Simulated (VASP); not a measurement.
# Eu2O3 (P-3m1) in VASP: settings compared

The runs below take Eu2O3 through single point, relaxation of cell and atoms, with PBE, PBE+D3, PBE+D3(BJ).

Program: VASP 6.6.1. These are calculated values, not measurements. Logs are shortened: lines on timing, memory, paths and dates and some standing lists are left out, and cuts for length are marked.

## Step 1: The crystal as given

It takes space group P-3m1 (No. 164, trigonal). Conventional cell: a = 3.788 Å, b = 3.788 Å, c = 5.821 Å, α = 90.00°, β = 90.00°, γ = 120.00°. Around Eu (site symmetry 3m) lie 7 O at 2.27 to 2.60 Å. Around O (site symmetry 3m) lie 4 Eu at 2.27 to 2.38 Å. O (site symmetry -3m) is surrounded by 6 Eu at 2.60 Å and 6 O at 2.98 Å.

Measurements of this composition are mostly on another form, of space group No. 206.

## Step 2: Single point, PBE, collinear spin, ferromagnetic start

Contents of INCAR:

```
PREC = Accurate ; ENCUT = 520
EDIFF = 1E-6 ; ISMEAR = 0
SIGMA = 0.012 ; LREAL = False
LASPH = True ; NELM = 150
ALGO = Fast ; ISIF = 2
LWAVE = False ; LCHARG = False
ISPIN = 2 ; MAGMOM = 7 7 0 0 0
LORBIT = 11 ; LMAXMIX = 6
GGA = PE ; NBANDS = 38
```

Contents of KPOINTS:

```
Automatic mesh
0
Gamma
  8 8 5
```

Contents of POSCAR:

```
Eu2O3
1.0
    3.7882997899      0.0000000000      0.0000000000
   -1.8941498949      3.2807638552      0.0000000000
    0.0000000000      0.0000000000      5.8208371100
Eu O
2 3
Direct
    0.3333333333      0.6666666667      0.2424440900
    0.6666666667      0.3333333333      0.7575559100
    0.3333333333      0.6666666667      0.6511035700
    0.6666666667      0.3333333333      0.3488964300
    0.0000000000      0.0000000000      0.0000000000
```

Potentials or basis: VASP PAW PBE potentials, release 64 (Eu, O).

On the command line:

```bash
$ cat potpaw_PBE.64/Eu/POTCAR potpaw_PBE.64/O/POTCAR > POTCAR
$ mpirun -np 1 vasp_std > vasp.out
```

OUTCAR:

```text
PREC = Accurate
   ENCUT = 520
   EDIFF = 1E-6
   ISMEAR = 0
   LREAL = False
   LASPH = True
   NELM = 150
   ISIF = 2
   ISPIN = 2
   LORBIT = 11
   GGA = PE

 ion  position               nearest neighbor table
   1  0.333  0.667  0.242-   4 2.27   4 2.27   4 2.27   3 2.38   5 2.60   5 2.60   5 2.60
   2  0.667  0.333  0.758-   3 2.27   3 2.27   3 2.27   4 2.38   5 2.60   5 2.60   5 2.60
   3  0.333  0.667  0.651-   2 2.27   2 2.27   2 2.27   1 2.38
   4  0.667  0.333  0.349-   1 2.27   1 2.27   1 2.27   2 2.38
   5  0.000  0.000  0.000-   1 2.60   2 2.60   1 2.60   2 2.60   2 2.60   1 2.60

  LATTYP: Found a hexagonal cell.
 ALAT       =     3.7882997899
 C/A-ratio  =     1.5365302201

  Lattice vectors:

 A1 = (   3.7882997899,   0.0000000000,   0.0000000000)
 A2 = (  -1.8941498949,   3.2807638552,   0.0000000000)
 A3 = (   0.0000000000,   0.0000000000,   5.8208371100)

Analysis of symmetry for initial positions (statically):
=====================================================================
 Subroutine PRICEL returns:
 Original cell was already a primitive cell.

 Routine SETGRP: Setting up the symmetry group for a
 hexagonal supercell.

 Subroutine GETGRP returns: Found 12 space group operations
 (whereof 12 operations were pure point group operations)
 out of a pool of 24 trial point group operations.

The static configuration has the point symmetry D_3d.

Analysis of symmetry for dynamics (positions and initial velocities):
=====================================================================
 Subroutine PRICEL returns:
 Original cell was already a primitive cell.

 Routine SETGRP: Setting up the symmetry group for a
 hexagonal supercell.

 Subroutine GETGRP returns: Found 12 space group operations
 (whereof 12 operations were pure point group operations)
 out of a pool of 24 trial point group operations.

The dynamic configuration has the point symmetry D_3d.

Analysis of structural, dynamic, and magnetic symmetry:
=====================================================================
 Subroutine PRICEL returns:
 Original cell was already a primitive cell.

 Routine SETGRP: Setting up the symmetry group for a
 hexagonal supercell.

 Subroutine GETGRP returns: Found 12 space group operations
 (whereof 12 operations were pure point group operations)
 out of a pool of 24 trial point group operations.

The overall configuration has the point symmetry D_3d.

 Subroutine INISYM returns: Found 12 space group operations
 (whereof 12 operations are pure point group operations),
 and found     1 'primitive' translations

----------------------------------------------------------------------------------------

                                     Primitive cell

  volume of cell :      72.3444

  direct lattice vectors                    reciprocal lattice vectors
     3.788299790  0.000000000  0.000000000     0.263970661  0.152403532  0.000000000
    -1.894149895  3.280763855  0.000000000     0.000000000  0.304807064  0.000000000
     0.000000000  0.000000000  5.820837110     0.000000000  0.000000000  0.171796596

  length of vectors
     3.788299790  3.788299790  5.820837110     0.304807064  0.304807064  0.171796596

  position of ions in fractional coordinates (direct lattice)
     0.333333333  0.666666667  0.242444090
     0.666666667  0.333333333  0.757555910
     0.333333333  0.666666667  0.651103570
     0.666666667  0.333333333  0.348896430
     0.000000000  0.000000000  0.000000000

  ion indices of the primitive-cell ions
   primitive index   ion index
                 1           1
                 2           2
                 3           3
                 4           4
                 5           5

----------------------------------------------------------------------------------------

 KPOINTS: Automatic mesh

Automatic generation of k-mesh.
 Grid dimensions read from file:
 generate k-points for:    8    8    5

 Generating k-lattice:

  Cartesian coordinates                     Fractional coordinates (reciprocal lattice)
     0.032996333  0.019050442  0.000000000     0.125000000  0.000000000  0.000000000
     0.000000000  0.038100883  0.000000000     0.000000000  0.125000000  0.000000000
     0.000000000  0.000000000  0.034359319     0.000000000  0.000000000  0.200000000

  Length of vectors
     0.038100883  0.038100883  0.034359319

  Shift w.r.t. Gamma in fractional coordinates (k-lattice)
     0.000000000  0.000000000  0.000000000

 Subroutine IBZKPT returns following result:
 ===========================================

 Found     40 irreducible k-points:

 Following reciprocal coordinates:
            Coordinates               Weight
  0.000000  0.000000  0.000000      1.000000
  0.125000  0.000000  0.000000      6.000000
  0.250000  0.000000  0.000000      6.000000
  0.375000  0.000000  0.000000      6.000000
  0.500000  0.000000  0.000000      3.000000
  0.125000  0.125000  0.000000      6.000000
[... 16 lines left out ...]
 -0.125000  0.500000  0.200000     12.000000
  0.250000  0.250000  0.200000     12.000000
 [... further k-points ...]
   k-points           NKPTS =     40   k-points in BZ     NKDIM =     40   number of bands    NBANDS=     38
   number of dos      NEDOS =    301   number of ions     NIONS =      5
   total plane-waves  NPLWV =  37632
   dimension x,y,z NGX =    28 NGY =   28 NGZ =   48
   dimension x,y,z NGXF=    56 NGYF=   56 NGZF=   96
   ions per type =               2   3
   NGX,Y,Z   is equivalent  to a cutoff of  12.29, 12.29, 13.71 a.u.
   NGXF,Y,Z  is equivalent  to a cutoff of  24.58, 24.58, 27.42 a.u.
 SYSTEM =  unknown system
   PREC   = accura    normal or accurate (medium, high low for compatibility)
   ISTART =      0    job   : 0-new  1-cont  2-samecut
   ICHARG =      2    charge: 1-file 2-atom 10-const
   ISPIN  =      2    spin polarized calculation?
   LNONCOLLINEAR =      F non collinear calculations
   LSORBIT =      F    spin-orbit coupling
   LASPH  =      T    aspherical Exc in radial PAW
   ENCUT  =  520.0 eV  38.22 Ry    6.18 a.u.   7.04  7.04 10.82*2*pi/ulx,y,z
   NELM   =    150;   NELMIN=  2; NELMDL= -5     # of ELM steps
   EDIFF  = 0.1E-05   stopping-criterion for ELM
   LREAL  =      F    real-space projection
   EDIFFG = 0.1E-04   stopping-criterion for IOM
   NSW    =      0    number of steps for IOM
   IBRION =     -1    ionic relax: 0-MD 1-quasi-New 2-CG
   NFREE  =      0    steps in history (QN), initial steepest desc. (CG)
   ISIF   =      2    stress and relaxation
   ISYM   =      2    0-nonsym 1-usesym 2-fastsym
   POTIM  = 0.5000    time-step for ionic-motion
   TEBEG  =    0.0;   TEEND  =   0.0 temperature during run
   PSTRESS=    0.0 pullay stress
   NELECT =      52.0000    total number of electrons
   NUPDOWN=      -1.0000    fix difference up-down
   EMIN   =  10.00;   EMAX   =-10.00  energy-range for DOS
   EFERMI =   0.00;   METHOD = LEGACY
   ISMEAR =     0;   SIGMA  =   0.01  broadening in eV -4-tet -1-fermi 0-gaus
   EFERMI_NEDOS =   21; number of points for ismear=-14 and -15
   IALGO  =     68    algorithm
   IMIX   =      4    mixing-type and parameters
     AMIX     =   0.40;   BMIX     =  1.00
     AMIX_MAG =   1.60;   BMIX_MAG =  1.00
  volume/ion in A,a.u.               =      14.47        97.64
  Fermi-wavevector in a.u.,A,eV,Ry     =   1.466474  2.771234 29.259954  2.150546
  Thomas-Fermi vector in A             =   2.582207
   LORBIT       =     11    0 simple, 1 ext, 2 COOP (PROOUT), +10 PAW based schemes
   GGA     = PE    functional components
   LHFCALC =     F    Hartree Fock is set to
   AEXX    =    0.0000 exact exchange contribution
   IVDW    =     0    specifies the selected vdW correction
   LEPSILON=     F    determine dielectric tensor
   LRPA    =     F    only Hartree local field effects (RPA)
 spin polarized calculation
 RMM-DIIS sequential band-by-band and
 Gauss-broadening in eV      SIGMA  =   0.01
  energy-cutoff  :      520.00
  volume of cell :       72.34
 maximum number of plane-waves:      1965
   NGX = 15   NGY = 15   NGZ = 21

 number of electron      52.0000007 magnetization      12.0000025

 Free energy of the ion-electron system (eV)
  ---------------------------------------------------
  ext. energy  EPLUGINS =         0.00000000
  ---------------------------------------------------
  free energy    TOTEN  =       -52.13429733 eV

  energy without entropy =      -52.13357221  energy(sigma->0) =      -52.13393477

 E-fermi :   2.7745     XC(G=0): -11.1136

 val. band max:        2.7739622149   @ k =   0.1250   0.1250   0.4000
 cond. band min:       2.7794915363   @ k =  -0.1250   0.3750   0.2000
 fundamental gap:      0.0055293215
 Fermi energy:         2.7744767056

 spin component 1

 k-point     1 :       0.0000    0.0000    0.0000
  band No.  band energies     occupation
      1     -37.7236      1.00000
      2     -37.6310      1.00000
      3     -17.4322      1.00000
      4     -16.0985      1.00000
      5     -16.0985      1.00000
      6     -15.9557      1.00000
[... 30 lines left out ...]
     37       7.0690      0.00000
     38       7.8413      0.00000

 k-point     2 :       0.1250    0.0000    0.0000
  band No.  band energies     occupation
      1     -37.7143      1.00000
      2     -37.6280      1.00000
      3     -17.3793      1.00000
      4     -16.3842      1.00000
      5     -16.2610      1.00000
      6     -16.1324      1.00000
[... 30 lines left out ...]
     37       7.2819      0.00000
     38       7.8211      0.00000
[... 859 lines left out ...]
     37       8.3998      0.00000
     38       8.8810      0.00000

 k-point    24 :       0.2500    0.2500    0.2000
  band No.  band energies     occupation
      1     -37.6473      1.00000
      2     -37.6224      1.00000
      3     -17.4972      1.00000
      4     -17.3844      1.00000
      5     -16.6522      1.00000
      6     -16.3415      1.00000
[... 30 lines left out ...]
     37       8.2198      0.00000
     38       8.9957      0.00000

 [... further k-points ...]

 spin component 2

 k-point     1 :       0.0000    0.0000    0.0000
  band No.  band energies     occupation
      1     -34.9610      1.00000
      2     -34.8394      1.00000
      3     -16.2777      1.00000
      4     -14.2586      1.00000
      5     -14.1338      1.00000
      6     -14.1338      1.00000
[... 30 lines left out ...]
     37       8.0692      0.00000
     38      11.2725      0.00000

 k-point     2 :       0.1250    0.0000    0.0000
  band No.  band energies     occupation
      1     -34.9485      1.00000
      2     -34.8350      1.00000
      3     -16.2356      1.00000
      4     -14.9850      1.00000
      5     -14.8654      1.00000
      6     -14.1787      1.00000
[... 30 lines left out ...]
     37       8.2389      0.00000
     38       8.7232      0.00000
[... 859 lines left out ...]
     37       9.2503      0.00000
     38      12.7810      0.00000

 k-point    24 :       0.2500    0.2500    0.2000
  band No.  band energies     occupation
      1     -34.8584      1.00000
      2     -34.8258      1.00000
      3     -16.4968      1.00000
      4     -16.3341      1.00000
      5     -15.2546      1.00000
      6     -14.4384      1.00000
[... 30 lines left out ...]
     37       9.0088      0.00000
     38      13.1005      0.00000

 [... further k-points ...]

------------------------ aborting loop because EDIFF is reached ----------------------------------------

  FORCE on cell =-STRESS in cart. coord.  units (eV):
  Direction    XX          YY          ZZ          XY          YZ          ZX
  --------------------------------------------------------------------------------------
  -------------------------------------------------------------------------------------
  Total        0.7608449      0.7608449      1.2378844      0.0000000      0.0000000     -0.0000000
  in kB       16.8500798     16.8500798     27.4148529      0.0000000      0.0000000     -0.0000000
  external PRESSURE =      20.3716708 kB  Pullay stress =       0.0000000 kB

 VOLUME and BASIS-vectors are now :
 -----------------------------------------------------------------------------
  energy-cutoff  :      520.00
  volume of cell :       72.34
      direct lattice vectors                 reciprocal lattice vectors
     3.788299790  0.000000000  0.000000000     0.263970661  0.152403532  0.000000000
    -1.894149895  3.280763855  0.000000000     0.000000000  0.304807064  0.000000000
     0.000000000  0.000000000  5.820837110     0.000000000  0.000000000  0.171796596

 POSITION                                       TOTAL-FORCE (eV/Angst)
 -----------------------------------------------------------------------------------
     -0.00000      2.18718      1.41123        -0.000000     -0.000000      0.084016
      1.89415      1.09359      4.40961         0.000000      0.000000     -0.084016
     -0.00000      2.18718      3.78997         0.000000     -0.000000     -0.015716
      1.89415      1.09359      2.03087        -0.000000      0.000000      0.015716
      0.00000      0.00000      0.00000         0.000000      0.000000      0.000000
 -----------------------------------------------------------------------------------
    total drift:                                0.000000     -0.000000      0.000000

  FREE ENERGIE OF THE ION-ELECTRON SYSTEM (eV)
  ---------------------------------------------------
  free  energy   TOTEN  =       -52.1342973294 eV

  energy  without entropy=      -52.1335722133  energy(sigma->0) =      -52.13393477

 total charge

# of ion       s       p       d       f       tot
--------------------------------------------------
    1        2.043   5.758   0.548   6.270  14.619
    2        2.043   5.758   0.548   6.270  14.619
    3        1.569   3.463   0.000   0.000   5.032
    4        1.569   3.463   0.000   0.000   5.032
    5        1.560   3.376   0.000   0.000   4.935
--------------------------------------------------
tot          8.783  21.817   1.095  12.540  44.236

 magnetization (x)

# of ion       s       p       d       f       tot
--------------------------------------------------
    1       -0.010  -0.104   0.072   6.093   6.050
    2       -0.010  -0.104   0.072   6.093   6.050
    3       -0.005  -0.134   0.000   0.000  -0.139
    4       -0.005  -0.134   0.000   0.000  -0.139
    5       -0.004  -0.185   0.000   0.000  -0.189
--------------------------------------------------
tot         -0.034  -0.662   0.144  12.186  11.634
```

It took 14 min on 1 thread of Intel Xeon Platinum 8488C (Sapphire Rapids), shared host; peak memory 0.34 GiB.

What came out:

```
Free energy                                           : -52.1343 eV
Pressure                                              : 2.0 GPa
Largest force                                         : 0.084 eV/Å
Band gap on the k mesh                                : none (metal or under the smearing width)
Net moment                                            : 12.00 μB per cell
Site moments                                          : Eu +6.05; O -0.14, -0.19 μB
Valence electrons inside the program's atomic spheres : Eu 14.62; O 5.03, 4.93
```

Forces in eV/Å, atoms in the order of the input:
```
Eu   0.000  0.000  0.084
Eu   0.000  0.000 -0.084
O    0.000  0.000 -0.016
O    0.000  0.000  0.016
O    0.000  0.000  0.000
```

Caveat: spin-orbit coupling is left out, which moves the levels of the heavy elements; without U or exact exchange the f levels are misplaced, which can close gaps and shift moments and volumes. With open d or f shells a metallic result of PBE can be an artefact of self-interaction; +U or a hybrid may open a gap.

(Part 1 of 3 ends here.)
